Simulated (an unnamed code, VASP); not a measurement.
# Ta3Sb in two plane-wave programs, part 2 of 2

Wanted: the spread between two codes on one cell, functional and k mesh. The structure shown comes from an earlier run, which isn't shown and may have moved the atoms alone.

VASP 6.6.1 and the unnamed code.

So far: Starting point; the unnamed code: elastic constants, PBEsol; VASP: elastic constants, PBEsol.

## Step 3: VASP: elastic constants, PBEsol (continued)

Level of this step: PBEsol; plane waves and PAW (Ta_pv, Sb) (VASP).

Numbers of over 12 decimals in the logs are rounded to 6 here.

From OUTCAR (step 3):

```text
ion  position               nearest neighbor table
   1  0.250  0.000  0.500-   3 2.56   3 2.56   8 2.87   7 2.87   8 2.87   7 2.87   5 3.14   6 3.14
                             6 3.14   5 3.14   4 3.14   2 3.14   4 3.14   2 3.14
   2  0.500  0.750  0.000-   4 2.56   4 2.56   8 2.87   8 2.87   7 2.87   7 2.87   6 3.14   5 3.14
                             6 3.14   5 3.14   1 3.14   1 3.14   3 3.14   3 3.14
   3  0.750  0.000  0.500-   1 2.56   1 2.56   8 2.87   7 2.87   8 2.87   7 2.87   5 3.14   6 3.14
                             6 3.14   5 3.14   4 3.14   2 3.14   4 3.14   2 3.14
   4  0.500  0.250  0.000-   2 2.56   2 2.56   8 2.87   8 2.87   7 2.87   7 2.87   6 3.14   5 3.14
                             6 3.14   5 3.14   3 3.14   1 3.14   3 3.14   1 3.14
   5  0.000  0.500  0.750-   6 2.56   6 2.56   8 2.87   7 2.87   7 2.87   8 2.87   3 3.14   4 3.14
                             1 3.14   3 3.14   1 3.14   2 3.14   4 3.14   2 3.14
   6  0.000  0.500  0.250-   5 2.56   5 2.56   8 2.87   7 2.87   7 2.87   8 2.87   3 3.14   4 3.14
                             1 3.14   3 3.14   1 3.14   2 3.14   4 3.14   2 3.14
   7  0.000  0.000  0.000-   1 2.87   2 2.87   3 2.87   4 2.87   5 2.87   6 2.87   1 2.87   3 2.87
                             5 2.87   6 2.87   2 2.87   4 2.87
   8  0.500  0.500  0.500-   1 2.87   2 2.87   3 2.87   4 2.87   5 2.87   6 2.87   2 2.87   4 2.87
                             1 2.87   3 2.87   5 2.87   6 2.87

  LATTYP: Found a simple cubic cell.
 ALAT       =     5.1258290457

 Subroutine GETGRP returns: Found 48 space group operations
 (whereof 24 operations were pure point group operations)

The static configuration has the point symmetry T_h .
 The point group associated with its full space group is O_h .

 Found      1 irreducible k-points:

   k-points           NKPTS =      1   k-points in BZ     NKDIM =      1   number of bands    NBANDS=     48

   dimension x,y,z NGX =    40 NGY =   40 NGZ =   40
   dimension x,y,z NGXF=    80 NGYF=   80 NGZF=   80

   ENCUT  =  500.0 eV  36.75 Ry    6.06 a.u.   9.35  9.35  9.35*2*pi/ulx,y,z

   NELECT =      76.0000    total number of electrons

 k-points in reciprocal lattice and weights: Automatic mesh
   0.00000000  0.00000000  0.00000000       1.000

 average (electrostatic) potential at core
       1 -33.1600       2 -33.1593       3 -33.1586       4 -33.1593       5 -33.1595
       6 -33.1595       7 -84.6216       8 -84.6216

 E-fermi :   8.6955

 k-point     1 :       0.0000    0.0000    0.0000
  band No.  band energies     occupation
    ...
     34       7.4818      2.00000
     35       7.4818      2.00000
     36       7.4819      2.00000
     37       8.3539      2.00000
     38       8.3540      2.00000
     39       9.0272      0.00000
     40      11.5263      0.00000
     41      11.5271      0.00000
     42      11.5273      0.00000
     43      11.6307      0.00000
    ...

  Total        0.2212094      0.2103663      0.2167347      0.0000000      0.0000000      0.0000000
  in kB        2.6316114      2.5026170      2.5783791      0.0000000      0.0000000      0.0000000
  external PRESSURE =       2.5708692 kB  Pullay stress =       0.0000000 kB

  energy-cutoff  :      500.00
  volume of cell :      134.68
      direct lattice vectors                 reciprocal lattice vectors
     5.125829046  0.000000000  0.000000000     0.195090392  0.000000000  0.000000000
     0.000000000  5.125829046  0.000000000     0.000000000  0.195090392  0.000000000
     0.000000000  0.000000000  5.125829046     0.000000000  0.000000000  0.195090392

 POSITION                                       TOTAL-FORCE (eV/Angst)
 -----------------------------------------------------------------------------------
      1.28146      0.00000      2.56291        -0.016435      0.000000      0.000000
      2.56291      3.84437      0.00000        -0.102808     -0.001146      0.000000
      3.84437      0.00000      2.56291        -0.017680      0.000000      0.000000
      2.56291      1.28146      0.00000        -0.102808      0.001146      0.000000
      0.00000      2.56291      3.84437         0.008741     -0.000000      0.000755
      0.00000      2.56291      1.28146         0.008741     -0.000000     -0.000755
     -0.01500      0.00000      0.00000         0.236143      0.000000      0.000000
      2.56291      2.56291      2.56291        -0.013893      0.000000      0.000000
 -----------------------------------------------------------------------------------
    total drift:                                0.000001      0.000002      0.000000

  FREE ENERGIE OF THE ION-ELECTRON SYSTEM (eV)
  ---------------------------------------------------
  free  energy   TOTEN  =       -94.3981317188 eV

  energy  without entropy=      -94.3981298112  energy(sigma->0) =      -94.39813076

  SYMMETRIZED ELASTIC MODULI (kBar)
 Direction    XX          YY          ZZ          XY          YZ          ZX
[...]
1 f  =    8.181834 THz    51.407981 2PiTHz  272.916616 cm-1    33.837333 meV
             X         Y         Z           dx          dy          dz
      1.281457  0.000000  2.562915    -0.408248    0.000000   -0.000000
      2.562915  3.844372  0.000000     0.000000    0.408248    0.000000
      3.844372  0.000000  2.562915     0.408248   -0.000000    0.000000
      2.562915  1.281457  0.000000    -0.000000   -0.408248   -0.000000
      0.000000  2.562915  3.844372    -0.000000   -0.000000    0.408248
      0.000000  2.562915  1.281457     0.000000    0.000000   -0.408248
      0.000000  0.000000  0.000000    -0.000000   -0.000000    0.000000
      2.562915  2.562915  2.562915    -0.000000    0.000000    0.000000

   2 f  =    7.992945 THz    50.221155 2PiTHz  266.615946 cm-1    33.056149 meV
             X         Y         Z           dx          dy          dz
      1.281457  0.000000  2.562915     0.000000   -0.085871   -0.086092
      2.562915  3.844372  0.000000    -0.085871   -0.000000   -0.484989
      3.844372  0.000000  2.562915    -0.000000    0.085871    0.086092
      2.562915  1.281457  0.000000     0.085871   -0.000000    0.484989
      0.000000  2.562915  3.844372    -0.086092    0.484989   -0.000000
      0.000000  2.562915  1.281457     0.086092   -0.484989   -0.000000
      0.000000  0.000000  0.000000     0.000000   -0.000000    0.000000
      2.562915  2.562915  2.562915    -0.000000    0.000000   -0.000000

   3 f  =    7.992945 THz    50.221155 2PiTHz  266.615946 cm-1    33.056149 meV
             X         Y         Z           dx          dy          dz
      1.281457  0.000000  2.562915    -0.000000   -0.014065    0.492531
      2.562915  3.844372  0.000000    -0.014065    0.000000   -0.084941
      3.844372  0.000000  2.562915     0.000000    0.014065   -0.492531
      2.562915  1.281457  0.000000     0.014065   -0.000000    0.084941
      0.000000  2.562915  3.844372     0.492531    0.084941    0.000000
      0.000000  2.562915  1.281457    -0.492531   -0.084941   -0.000000
      0.000000  0.000000  0.000000    -0.000000   -0.000000   -0.000000
      2.562915  2.562915  2.562915     0.000000    0.000000    0.000000

   4 f  =    7.992945 THz    50.221155 2PiTHz  266.615946 cm-1    33.056149 meV
             X         Y         Z           dx          dy          dz
      1.281457  0.000000  2.562915     0.000000    0.492370   -0.000945
      2.562915  3.844372  0.000000     0.492370   -0.000000   -0.087010
      3.844372  0.000000  2.562915    -0.000000   -0.492370    0.000945
      2.562915  1.281457  0.000000    -0.492370    0.000000    0.087010
      0.000000  2.562915  3.844372    -0.000945    0.087010   -0.000000
      0.000000  2.562915  1.281457     0.000945   -0.087010    0.000000
      0.000000  0.000000  0.000000    -0.000000    0.000000    0.000000
      2.562915  2.562915  2.562915    -0.000000   -0.000000    0.000000

   5 f  =    7.907201 THz    49.682412 2PiTHz  263.755849 cm-1    32.701543 meV
             X         Y         Z           dx          dy          dz
      1.281457  0.000000  2.562915    -0.000000   -0.183147    0.000735
      2.562915  3.844372  0.000000     0.183147    0.000000    0.465249
      3.844372  0.000000  2.562915    -0.000000    0.183147   -0.000735
      2.562915  1.281457  0.000000    -0.183147   -0.000000   -0.465249
      0.000000  2.562915  3.844372    -0.000735    0.465249   -0.000000
      0.000000  2.562915  1.281457     0.000735   -0.465249    0.000000
      0.000000  0.000000  0.000000     0.000000   -0.000000    0.000000
      2.562915  2.562915  2.562915    -0.000000    0.000000   -0.000000

   6 f  =    7.907201 THz    49.682412 2PiTHz  263.755849 cm-1    32.701543 meV
             X         Y         Z           dx          dy          dz
      1.281457  0.000000  2.562915     0.000000   -0.028178    0.499064
      2.562915  3.844372  0.000000     0.028178   -0.000000   -0.011881
      3.844372  0.000000  2.562915    -0.000000    0.028178   -0.499064
      2.562915  1.281457  0.000000    -0.028178    0.000000    0.011881
      0.000000  2.562915  3.844372    -0.499064   -0.011881   -0.000000
      0.000000  2.562915  1.281457     0.499064    0.011881    0.000000
      0.000000  0.000000  0.000000    -0.000000    0.000000   -0.000000
      2.562915  2.562915  2.562915     0.000000    0.000000    0.000000

   7 f  =    7.907201 THz    49.682412 2PiTHz  263.755849 cm-1    32.701543 meV
             X         Y         Z           dx          dy          dz
      1.281457  0.000000  2.562915    -0.000000    0.464395    0.030572
      2.562915  3.844372  0.000000    -0.464395   -0.000000    0.182763
      3.844372  0.000000  2.562915     0.000000   -0.464395   -0.030572
      2.562915  1.281457  0.000000     0.464395    0.000000   -0.182763
      0.000000  2.562915  3.844372    -0.030572    0.182763   -0.000000
      0.000000  2.562915  1.281457     0.030572   -0.182763    0.000000
      0.000000  0.000000  0.000000     0.000000   -0.000000    0.000000
      2.562915  2.562915  2.562915    -0.000000    0.000000   -0.000000

   8 f  =    7.305122 THz    45.899434 2PiTHz  243.672637 cm-1    30.211543 meV
             X         Y         Z           dx          dy          dz
      1.281457  0.000000  2.562915    -0.000000   -0.290373   -0.067644
      2.562915  3.844372  0.000000     0.231097   -0.000000    0.067644
      3.844372  0.000000  2.562915    -0.000000   -0.290373   -0.067644
      2.562915  1.281457  0.000000     0.231097    0.000000    0.067644
      0.000000  2.562915  3.844372    -0.231097    0.290373   -0.000000
      0.000000  2.562915  1.281457    -0.231097    0.290373    0.000000
      0.000000  0.000000  0.000000    -0.284330   -0.357260    0.083225
      2.562915  2.562915  2.562915     0.284330    0.357260   -0.083225

   9 f  =    7.305122 THz    45.899434 2PiTHz  243.672637 cm-1    30.211543 meV
             X         Y         Z           dx          dy          dz
      1.281457  0.000000  2.562915    -0.000000    0.051967   -0.371106
      2.562915  3.844372  0.000000    -0.043329    0.000000    0.371106
      3.844372  0.000000  2.562915     0.000000    0.051967   -0.371106
      2.562915  1.281457  0.000000    -0.043329   -0.000000    0.371106
      0.000000  2.562915  3.844372     0.043329   -0.051967   -0.000000
      0.000000  2.562915  1.281457     0.043329   -0.051967   -0.000000
      0.000000  0.000000  0.000000     0.053310    0.063938    0.456590
      2.562915  2.562915  2.562915    -0.053310   -0.063938   -0.456590

  10 f  =    7.305122 THz    45.899434 2PiTHz  243.672637 cm-1    30.211543 meV
             X         Y         Z           dx          dy          dz
      1.281457  0.000000  2.562915     0.000000   -0.235119    0.001517
      2.562915  3.844372  0.000000    -0.294982   -0.000000   -0.001517
      3.844372  0.000000  2.562915    -0.000000   -0.235119    0.001517
      2.562915  1.281457  0.000000    -0.294982   -0.000000   -0.001517
      0.000000  2.562915  3.844372     0.294982    0.235119    0.000000
      0.000000  2.562915  1.281457     0.294982    0.235119   -0.000000
      0.000000  0.000000  0.000000     0.362931   -0.289278   -0.001866
      2.562915  2.562915  2.562915    -0.362931    0.289278    0.001866

  11 f  =    6.737404 THz    42.332360 2PiTHz  224.735619 cm-1    27.863653 meV
             X         Y         Z           dx          dy          dz
      1.281457  0.000000  2.562915     0.550257   -0.000000   -0.000000
      2.562915  3.844372  0.000000    -0.000000    0.426498    0.000000
      3.844372  0.000000  2.562915    -0.550257    0.000000    0.000000
      2.562915  1.281457  0.000000     0.000000   -0.426498   -0.000000
    [... 145 further lines ...]
      0.000000  0.000000  0.000000     0.296401   -0.058161    0.019923
      2.562915  2.562915  2.562915     0.296401   -0.058161    0.019923

 ELASTIC MODULI CONTR FROM IONIC RELAXATION (kBar)
 Direction    XX          YY          ZZ          XY          YZ          ZX
 --------------------------------------------------------------------------------
 XX        -552.6339    276.3169    276.3169     -0.0000     -0.0000      0.0000
 YY         276.3169   -552.6339    276.3169      0.0000      0.0000     -0.0000
 ZZ         276.3169    276.3169   -552.6339     -0.0000     -0.0000      0.0000
 XY          -0.0000      0.0000      0.0000    -44.0625      0.0000      0.0000
 YZ          -0.0000      0.0000     -0.0000     -0.0000    -44.0625      0.0000
 ZX           0.0000     -0.0000      0.0000      0.0000      0.0000    -44.0625
 --------------------------------------------------------------------------------

 TOTAL ELASTIC MODULI (kBar)
 Direction    XX          YY          ZZ          XY          YZ          ZX
 --------------------------------------------------------------------------------
 XX        3202.1636   1877.7592   1877.7592     -0.0000     -0.0000      0.0000
 YY        1877.7592   3202.1636   1877.7592      0.0000      0.0000     -0.0000
 ZZ        1877.7592   1877.7592   3202.1636     -0.0000     -0.0000      0.0000
 XY          -0.0000      0.0000      0.0000   1169.8126      0.0000      0.0000
 YZ          -0.0000      0.0000     -0.0000     -0.0000   1169.8126      0.0000
 ZX           0.0000     -0.0000      0.0000      0.0000      0.0000   1169.8126
 --------------------------------------------------------------------------------

 total charge
# of ion       s       p       d       tot
------------------------------------------
    1        0.337   6.168   2.630   9.135
    2        0.337   6.168   2.630   9.135
    3        0.337   6.168   2.630   9.135
    4        0.337   6.168   2.630   9.135
    5        0.337   6.168   2.630   9.135
    6        0.337   6.168   2.630   9.135
    7        1.019   1.438   0.122   2.579
    8        1.019   1.438   0.122   2.579
--------------------------------------------------
tot          4.062  39.884  16.022  59.968
```

CONTCAR:

```
Ta3Sb
   1.00000000000000
     5.1258290456999998    0.0000000000000000    0.0000000000000000
     0.0000000000000000    5.1258290456999998    0.0000000000000000
     0.0000000000000000    0.0000000000000000    5.1258290456999998
  Ta              Sb
     6     2
Direct
     0.2500000000000000    0.0000000000000000    0.5000000000000000
     0.5000000000000000    0.7500000000000000    0.0000000000000000
     0.7500000000000000    0.0000000000000000    0.5000000000000000
     0.5000000000000000    0.2500000000000000    0.0000000000000000
     0.0000000000000000    0.5000000000000000    0.7500000000000000
     0.0000000000000000    0.5000000000000000    0.2500000000000000
    -0.0029263558862899    0.0000000000000000    0.0000000000000000
     0.5000000000000000    0.5000000000000000    0.5000000000000000
```

Levels, forces or a CONTCAR printed for this step are those of its last displaced cell, not of the structure at rest.

## Step 4: Comparison

Known differences besides the potentials themselves: the data sets hold 108 valence electrons in the unnamed code (on its default PAW (the set named soft_2) files) and 76 in VASP; the cutoff is 420 eV in the unnamed code and 500 eV in VASP; the unnamed code makes its cores anew for this functional, VASP keeps those of its PBE data sets; VASP takes each elastic constant from one size of strain, the unnamed code from those that its log lists. Total energies have different zeros and are not compared.

Compared:

| quantity | unnamed code | VASP | difference |
| --- | --- | --- | --- |
| C11 (GPa) | 311.4 | 320.2 | -2.74 % |
| C22 (GPa) | 311.4 | 320.2 | -2.74 % |
| C33 (GPa) | 311.4 | 320.2 | -2.74 % |
| C12 (GPa) | 188.3 | 187.8 | +0.29 % |
| C13 (GPa) | 188.3 | 187.8 | +0.29 % |
| C23 (GPa) | 188.3 | 187.8 | +0.29 % |
| C44 (GPa) | 115.6 | 117.0 | -1.16 % |
| C55 (GPa) | 115.6 | 117.0 | -1.16 % |
| C66 (GPa) | 115.6 | 117.0 | -1.16 % |

## Step 5: What came out

| Property | Result |
| --- | --- |
| difference in C11 (elastic constants, PBEsol) | -2.7 % |

The difference in C11 is -2.7 % (elastic constants, PBEsol), within the 5 % picked in this series as the mark of a large difference. The data sets hold unlike numbers of valence electrons (108 in the unnamed code and 76 in VASP), so part of the differences may come from the potentials. Such differences can come from data sets, numerical settings and the points named under the comparisons, not from the functional's error against experiment.

Measured cost of the runs behind these results (PBEsol, Ta3Sb, 8 atoms, k-mesh 1×1×1), on shared hosts:

| program | run | cutoff | hardware | wall time |
| --- | --- | --- | --- | --- |
| VASP | finite displacements and strains | 500 eV | 2 MPI ranks of Intel Xeon Platinum 8559C (Emerald Rapids) | not given |
| unnamed code | elastic constants | 420 eV | 8 threads of Arm Neoverse V2 | 4.9 s |

[Lines on the potential files, build, host, timing and source positions are cut from VASP's logs without a mark.]

[Logs are printed without paths, hosts, clocks, repeated set-up lines and the standing remarks that a program may print on its own settings, such as how far it seeks lower states.]

[Hosts, paths, dates, database ids (printed as entryN), source tags and the programs' standing remarks are cut or masked in the printed files.]

[VASP runs that did not converge can be left out without a line of their own.]
